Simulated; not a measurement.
Molecular dynamics on a 2×2×2 supercell (24 atoms) of CdF2 (Fm-3m), relaxed with r2SCAN+rVV10. Forces come from r2SCAN in a PAW code: a Langevin thermostat at fixed volume, 1700 K, steps of 1.5 fs. Classical nuclei, no spin polarisation; a few dozen steps show the first response, not equilibrium.

```yaml
crystal:
  lattice:
    - [0.0, 5.365161998, 5.365161998]
    - [5.365161998, 0.0, 5.365161998]
    - [5.365161998, 5.365161998, 0.0]
  atoms:
    - { symbol: Cd, position: [0.0, 0.0, 0.0] }
    - { symbol: F, position: [0.125, 0.125, 0.125] }
    - { symbol: F, position: [0.375, 0.375, 0.375] }
    - { symbol: Cd, position: [0.0, 0.0, 0.5] }
    - { symbol: F, position: [0.125, 0.125, 0.625] }
    - { symbol: F, position: [0.375, 0.375, 0.875] }
    - { symbol: Cd, position: [0.0, 0.5, 0.0] }
    - { symbol: F, position: [0.125, 0.625, 0.125] }
    - { symbol: F, position: [0.375, 0.875, 0.375] }
    - { symbol: Cd, position: [0.0, 0.5, 0.5] }
    - { symbol: F, position: [0.125, 0.625, 0.625] }
    - { symbol: F, position: [0.375, 0.875, 0.875] }
    - { symbol: Cd, position: [0.5, 0.0, 0.0] }
    - { symbol: F, position: [0.625, 0.125, 0.125] }
    - { symbol: F, position: [0.875, 0.375, 0.375] }
    - { symbol: Cd, position: [0.5, 0.0, 0.5] }
    - { symbol: F, position: [0.625, 0.125, 0.625] }
    - { symbol: F, position: [0.875, 0.375, 0.875] }
    - { symbol: Cd, position: [0.5, 0.5, 0.0] }
    - { symbol: F, position: [0.625, 0.625, 0.125] }
    - { symbol: F, position: [0.875, 0.875, 0.375] }
    - { symbol: Cd, position: [0.5, 0.5, 0.5] }
    - { symbol: F, position: [0.625, 0.625, 0.625] }
    - { symbol: F, position: [0.875, 0.875, 0.875] }
kpoints:
  mp_grid: { grid: [2, 2, 2] }
hamiltonian:
  xc: r2scan
scf:
  occupations: { method: fermi_dirac, width: 0.146 }
md:
  ensemble: nvt_langevin
  temperature: 1700
  timestep: 1.5
  n_steps: 40
  initial_velocities: maxwell_boltzmann
  seed: 2758
```

Run as `dft run input.yaml --threads 4 --pin off --max-ram 3686MiB --backend cpu --events-out ev --progress --plain --runs-dir out`. It ended after 7.6 min on 4 threads of Arm Neoverse N1 (shared host), load about 0.9 per core; peak host memory 2.5 GiB.

| step | t (fs) | T (K) | free energy F from step 0 (meV/atom) | kinetic energy (meV/atom) | largest force (eV/Å) |
| --- | --- | --- | --- | --- | --- |
| 0 | 0 | 1629 | 0.0 | 210.6 | 0.00 |
| 1 | 1.5 | 1561 | 1.0 | 201.8 | 0.21 |
| 2 | 3 | 1496 | 3.7 | 193.4 | 0.45 |
| 3 | 4.5 | 1457 | 7.9 | 188.3 | 0.70 |
| 4 | 6 | 1506 | 13.7 | 194.7 | 0.94 |
| 5 | 7.5 | 1427 | 21.0 | 184.5 | 1.18 |
| 6 | 9 | 1288 | 29.4 | 166.5 | 1.43 |
| 7 | 10.5 | 1263 | 38.8 | 163.2 | 1.67 |
| 8 | 12 | 1310 | 49.2 | 169.4 | 1.93 |
| 9 | 13.5 | 1296 | 60.6 | 167.5 | 2.28 |
| 10 | 15 | 1175 | 72.0 | 151.9 | 2.65 |
| 11 | 16.5 | 1040 | 82.0 | 134.5 | 2.91 |
| 12 | 18 | 983 | 90.6 | 127.0 | 3.03 |
| 13 | 19.5 | 971 | 98.0 | 125.5 | 3.09 |
| 14 | 21 | 1007 | 103.9 | 130.2 | 3.05 |
| 15 | 22.5 | 1006 | 108.1 | 130.1 | 2.92 |
| 16 | 24 | 986 | 111.2 | 127.4 | 2.74 |
| 17 | 25.5 | 970 | 113.2 | 125.4 | 2.53 |
| 18 | 27 | 1007 | 114.3 | 130.1 | 2.32 |

The temperature starts at 1629 K, is lowest at step 17 (970 K, 25.5 fs) and ends at 1007 K. The thermostat hasn't had time to restore it. The atoms start on their lattice sites with kinetic energy alone, so much of it first passes into potential energy. By the last step the atoms have moved 0.25 Å in the root mean square, the drift of the whole cell taken out, 0.49 Å at most. The job's limit cut the run after 18 of 40 steps.

Positions (Å) and forces (eV/Å) at step 18:
```
Cd  -0.007  -0.049   0.074     0.918   0.152  -1.429
F    1.441   1.453   1.002    -0.354  -1.623   1.130
F    4.072   4.316   3.978     0.544  -1.606   0.639
Cd   2.722   2.819   0.065     0.126   0.221  -1.681
F    4.048   3.959   1.360    -0.392  -0.276   0.239
F    6.759   6.782   3.726     0.640  -0.811   1.045
Cd   2.743  -0.038   2.583    -0.697   0.493   1.337
F    3.972   1.661   4.074     0.057  -0.516   0.267
F    6.525   3.897   6.576     0.094   0.952   0.786
Cd   5.290   2.744   2.624     0.887   0.136   1.274
F    6.812   4.390   4.187     0.193  -0.704  -0.753
F    9.413   6.364   6.695    -0.533   1.325   0.706
Cd   0.138   2.552   2.624    -1.753   0.820  -0.451
F    1.398   3.923   3.945     0.094   0.699   0.464
F    4.269   6.481   6.947    -1.309  -0.052  -0.593
Cd   2.697   5.323   2.818    -1.553   1.328  -1.097
F    3.902   6.767   4.104     0.571   0.461   0.160
F    6.773   9.311   6.657    -0.822   1.019   0.241
Cd   2.659   2.644   5.475     0.121  -0.638  -0.575
F    3.836   3.746   7.046     0.876  -0.570  -1.102
F    6.685   6.996   9.280     0.045  -0.641  -0.074
Cd   5.271   5.372   5.385     0.904   0.411   0.207
F    6.569   6.791   6.725     1.315  -0.724  -0.798
F    9.491   9.460   9.476     0.025   0.143   0.056
```
